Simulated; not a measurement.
# CSO (R3m): single point with PBEsol

Aim: the single point of CSO with PBEsol.

All numbers are computed with an electronic-structure code; they aren't measurements. Logs are shortened: lines on timing, memory, paths and dates and some standing lists are left out, and cuts for length are marked.

### 1 Starting point

The structure is trigonal, space group R3m (No. 160). Conventional cell: a = 6.588 Å, b = 6.588 Å, c = 6.071 Å, α = 90.00°, β = 90.00°, γ = 120.00°. S (site symmetry 3m) is surrounded by 1 C at 1.56 Å. O (site symmetry 3m) is surrounded by 1 C at 1.18 Å. C (site symmetry 3m) is surrounded by 1 O at 1.18 Å.

The cell comes from a database or a generator and needn't be the stable form of this composition.

### 2 Single point, PBEsol

input.yaml reads:

```yaml
crystal:
  lattice:
    - [3.2939890256, 1.9017854506, 2.0235195782]
    - [-3.2939890256, 1.9017854506, 2.0235195782]
    - [0.0, -3.8035709013, 2.0235195782]
  atoms:
    - { symbol: S, position: [0.541004, 0.541004, 0.541004] }
    - { symbol: O, position: [0.991493, 0.991493, 0.991493] }
    - { symbol: C, position: [0.797703, 0.797703, 0.797703] }
kpoints:
  mp_grid: { grid: [4, 4, 4] }
scf:
  occupations: { method: fermi_dirac, width: 0.03 }
hamiltonian:
  xc: pbesol
  pseudopotentials: { kind: all_electron, lapw: { basis_error: 0.002 } }
output:
  forces: true
  stress: true
  eigenvalues: true
```

Potentials or basis: all-electron LAPW, scalar-relativistic.

Launch:

```bash
$ dft run input.yaml --threads 2 --pin off --max-ram 8192MiB --backend cpu --events-out ev --progress --plain --runs-dir out
```

What it wrote:

```text
Warning: RAYON_NUM_THREADS=2 ignored (pool sized by the plan → 2); use --threads N
LAPW: plane waves up to 14.377 Å⁻¹, error target 2.0e-3 eV per atom; small_component_spin mean_spin; C in spheres of 0.558 Å, 6 of its electrons in bands, Dirac shells []; O in spheres of 0.618 Å, 8 of its electrons in bands, Dirac shells []; S in spheres of 0.691 Å, 14 of its electrons in bands, Dirac shells [] (how accurate: hamiltonian.pseudopotentials.lapw.basis_error, Limitations)
Engine: dft, x86_64-unknown-linux-gnu
Pseudopotentials: kind: all_electron
Pseudopotential: S, LAPW, valence charge 14, lapw/all_electron/scalar/gaussian/S, Koelling and Harmon's equation, gaussian nucleus
Pseudopotential: O, LAPW, valence charge 8, lapw/all_electron/scalar/gaussian/O, Koelling and Harmon's equation, gaussian nucleus
Pseudopotential: C, LAPW, valence charge 6, lapw/all_electron/scalar/gaussian/C, Koelling and Harmon's equation, gaussian nucleus
Functional definition: PBEsol
  exchange = pbesol_x
  correlation = pbesol_c
Crystal: 3 atoms, lattice volume = 76.058 Å³
Basis set: ecut = 787.5472227741079 eV, 3819 PW (Γ), exchange–correlation at level 2
Bands: 18, of which v1, the nominal top of the filled ones, is band 14 counted from 1 (13 counted from 0)
Symmetry: 6 space group operations
Space group: R3m (ITA 160), of the structure as read, at distance tolerance 4.2e-5 Å
k-points: 13 of 64 (time reversal used)
Non-local potential: S, projectors of the file, none
Non-local potential: O, projectors of the file, none
Non-local potential: C, projectors of the file, none
Initial density: superposition of atomic densities (chi_scale 0.1, normalization cell, long waves kept (reshape's long-wave potential 0.13 eV rms))
Initial wavefunctions: plane waves of lowest kinetic energy (no species holds an atomic orbital)
Functional: x = pbesol(κ = 0.804, μ = 0.12345679012345678), c = pbesol(β = 0.046)
iter 1 solved again at ethr=1.38e-2 eV; its pass at ethr=1.00e-1 eV (dr2=3.86e0 eV) is discarded
SCF iter   1: F=—  HF=-13919.996487 eV  |F-HF|=—  |Δ(HF+E_count)|=         —  Δρ=7.19e-2  dr2=3.94e0  ethr=1.38e-2  ⟨swp⟩=2.0  Hψ=1570  notcnv=0
preconditioner: auto → none  [insulator: Δε(μ)=4.937 eV  Ē_g=11.928 eV  σ=0.030 eV  W_gap=1.00  n_scr=12 (ndim 8)  ℏωp=15.9 eV  f_vac=0.297  D(μ)=0.00/eV (n_scr^D=0)  ε∞_Penn≈2.8]
SCF iter   2: F=—  HF=-13919.603626 eV  |F-HF|=—  |Δ(HF+E_count)|=   3.93e-1  Δρ=6.00e-2  dr2=3.28e0  ethr=1.38e-2  ⟨swp⟩=3.0  Hψ=741  notcnv=0
iter 3 solved again at ethr=7.12e-4 eV; its pass at ethr=1.17e-2 eV (dr2=1.99e-1 eV) is discarded
SCF iter   3: F=—  HF=-13918.837448 eV  |F-HF|=—  |Δ(HF+E_count)|=   7.66e-1  Δρ=1.97e-2  dr2=1.99e-1  ethr=7.12e-4  ⟨swp⟩=2.1  Hψ=1240  notcnv=0
SCF iter   4: F=—  HF=-13918.791337 eV  |F-HF|=—  |Δ(HF+E_count)|=         —  Δρ=7.51e-3  dr2=3.36e-2  ethr=7.10e-4  ⟨swp⟩=3.0  Hψ=687  notcnv=0
the basis was enlarged: its passes take 164.6 KiB over the memory plan, 2 of 2 planned eigensolver slots
SCF iter   5: F=—  HF=-13918.782351 eV  |F-HF|=—  |Δ(HF+E_count)|=   8.99e-3  Δρ=2.56e-3  dr2=2.23e-3  ethr=1.20e-4  ⟨swp⟩=3.0  Hψ=668  notcnv=0
SCF iter   6: F=—  HF=-13918.781925 eV  |F-HF|=—  |Δ(HF+E_count)|=   4.26e-4  Δρ=4.46e-4  dr2=7.80e-5  ethr=7.96e-6  ⟨swp⟩=2.0  Hψ=547  notcnv=0
SCF iter   7: F=—  HF=-13918.781938 eV  |F-HF|=—  |Δ(HF+E_count)|=   1.23e-5  Δρ=6.84e-5  dr2=2.55e-6  ethr=2.79e-7  ⟨swp⟩=2.9  Hψ=597  notcnv=0
SCF iter   8: F=—  HF=-13918.781938 eV  |F-HF|=—  |Δ(HF+E_count)|=   1.19e-7  Δρ=2.44e-5  dr2=4.01e-7  ethr=9.11e-9  ⟨swp⟩=3.0  Hψ=572  notcnv=0
SCF iter   9: F=-13918.781938 eV  HF=-13918.781938 eV  |F-HF|=1.05e-9  |Δ(HF+E_count)|=   8.35e-8  Δρ=2.66e-6  dr2=3.57e-9  ethr=1.43e-9  ⟨swp⟩=3.0  Hψ=577  notcnv=0
SCF 1 converged in 9 iterations: F = -13918.781938 eV  dr2 = 3.57e-9
SCF converged after 9 iterations
Free energy (F): -13918.781938 eV
Harris-Foulkes:  -13918.781938 eV  (|F-HF|=1.05e-9)
Internal energy: -13918.781938 eV  (E = F + TS)
E sigma→0 (E₀):  -13918.781938 eV
Fermi energy:    0.950406 eV
--- Per-component energies (eV) ---
  E_band       = -2983.724669
  E_kinetic    = 13955.045596
  E_xc         = -1043.975989
  E_electrostatic = -26829.851545  (all electrons and nuclei)
  E_smearing   = -0.000000  (= −TS)
  E_closure    = 0.000000  (closes the sum)
  E_atoms      = -13898.150418  (free atoms, spherical and without spin; not in F)
  Σ components = -13918.781938   (vs F -13918.781938, Δ=0.00e0)
  Basis errors (estimates in eV, not in F): energy 1.2e-3 per atom: plane waves 1.1e-3 (7.1e-4 summed), levels above the bands 1.9e-102, relativity 9.8e-8, radial functions 8.0e-5, core shells 7.9e-10; eigenvalues (radial functions only) 1.2e-5; not estimated: angular momenta, meshes, grids; target (lapw.basis_error) 2.0e-3; muffin-tin radii C 0.558 Å, O 0.618 Å, S 0.691 Å
--- Forces (eV/Å), atoms counted from 1 ---
  atom   1  S     -0.00000000     0.00000000    -0.11064358
  atom   2  O      0.00000000     0.00000000    -0.87811434
  atom   3  C     -0.00000000    -0.00000000     0.98870027
  max |Σ_I F_I| component: 5.76e-5 eV/Å
--- Stress (GPa, compression-positive) ---
       -0.037779       0.000000       0.000000
        0.000000      -0.037779       0.000000
        0.000000       0.000000      -1.944347
  P = ⅓ Tr σ = -0.6733 GPa (-6.733 kbar)
--- Band table (eV; the first three rows and the last of 13) ---
  k-point 0: bands = ["-505.2393", "-266.0467", "-204.8491", "-150.0119", "-149.8450", "-149.8450", "-22.5227", "-14.8484", "-7.9121", "-5.6287", "-5.6287", "-5.5503", "-1.6519", "-1.6519", "3.4316", "3.4316", "4.0887", "7.0382"]
  k-point 1: bands = ["-505.2393", "-266.0467", "-204.8491", "-150.0119", "-149.8450", "-149.8450", "-22.5185", "-14.8439", "-7.7475", "-5.9002", "-5.6554", "-5.6354", "-1.8054", "-1.5856", "3.4911", "3.6571", "5.0225", "7.0036"]
  k-point 2: bands = ["-505.2393", "-266.0467", "-204.8491", "-150.0119", "-149.8450", "-149.8450", "-22.5142", "-14.8393", "-7.5249", "-6.2344", "-5.7453", "-5.6419", "-1.9460", "-1.5176", "3.5497", "3.9767", "6.4615", "6.9213"]
  k-point 12: bands = ["-505.2393", "-266.0467", "-204.8491", "-150.0119", "-149.8450", "-149.8450", "-22.5020", "-14.7687", "-7.6112", "-6.0111", "-5.9602", "-5.9602", "-2.0014", "-2.0014", "4.1749", "4.1749", "6.0522", "8.0627"]
```

Wall time 39 s (2 threads of AMD EPYC, shared host); peak memory 0.8 GiB.

What came out:

```
Free energy            : -13918.7819 eV
Pressure               : -0.7 GPa
Largest force          : 0.989 eV/Å
Band gap on the k mesh : 4.95 eV, indirect (least direct gap 5.07 eV)
```

Forces on the atoms (eV/Å):
```
S    0.000  0.000 -0.111
O    0.000  0.000 -0.878
C    0.000  0.000  0.989
```
